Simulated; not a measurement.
**P$_{2}$W: enthalpy under pressure, worked through**

Computed with DFT PBEsol, scalar-relativistic, plane waves, PAW. (420 eV cutoff, 12×12×6 k-mesh, Gaussian smearing of 0.10 eV, no spin polarisation)

Starting point, cell and atoms relaxed:

```
P W
1.0
     4.22823   -1.57360    0.00162
     4.22823    1.57360    0.00162
    -3.64011    0.00000    6.50050
P W
4 2
Direct
  0.13856 0.13856 0.02461
  0.86144 0.86144 0.97539
  0.60123 0.60123 0.39942
  0.39877 0.39877 0.60058
  0.84240 0.84240 0.29381
  0.15760 0.15760 0.70619
```

Cell and atoms were relaxed at each target pressure within the start's symmetry (C2/m), at zero temperature; other phases can be more stable under pressure. H = E + PV with P the target; E is the free energy at the smearing used, whose derivative the pressure is, per atom and counted from zero pressure. The mesh named is that at zero pressure; some other pressures ran on another.

Spin–orbit coupling is left out, which can shift energies with elements as heavy as these.

```csv
P (GPa),V (Å³/atom),E − E0 (meV),H − H0 (meV)
0,14.420,0.0,0.0
2,14.283,0.8,179.1
5,14.088,5.1,444.7
10,13.793,18.8,879.7
20,13.287,65.7,1724.3
40,12.492,212.3,3331.0
```

**Question.** Thermodynamics gives dH/dP = V along a relaxed path. Integrate V over P by the trapezoid rule and compare with the computed enthalpies.

**Answer.** With 1 eV/Å³ = 160.22 GPa, each step adds the mean volume times ΔP / 160.22:
| P (GPa) | ∫V dP (meV) | H − H0 (meV) | difference (meV) |
| --- | --- | --- | --- |
| 2 | 179.2 | 179.1 | 0.0 |
| 5 | 444.8 | 444.7 | 0.0 |
| 10 | 879.8 | 879.7 | 0.1 |
| 20 | 1725.0 | 1724.3 | 0.6 |
| 40 | 3333.9 | 3331.0 | 3.0 |

V(P) curves upward, so the trapezoid rule runs high; integrating a smooth curve through the same points (P as a polynomial of degree 4 in ln V) puts that excess at about 2.9 meV at 40 GPa, against the 3.0 meV found.

**Question.** At 40 GPa, how much of the enthalpy change is stored energy and how much is the PV term?

**Answer.** E rises by 212 meV/atom and PV is 40 × 12.492 / 160.22 = 3119 meV/atom, so PV makes 94 % of ΔH. So between rival structures at high pressure a small difference in volume can outweigh the difference in energy: 1 % of this volume is worth 31.2 meV/atom at this pressure.

**Question.** What bulk modulus do the lowest pressures give?

**Answer.** From the pressures that the runs reached, -1.99 GPa (14.564 Å³) and 1.98 GPa (14.283 Å³), B = −ΔP/Δln V = 3.97 / 0.0195 = 204 GPa, a mean over that range.

Cost: 7 runs of about 27 core-minutes in all, on Arm Neoverse V1 (shared hosts).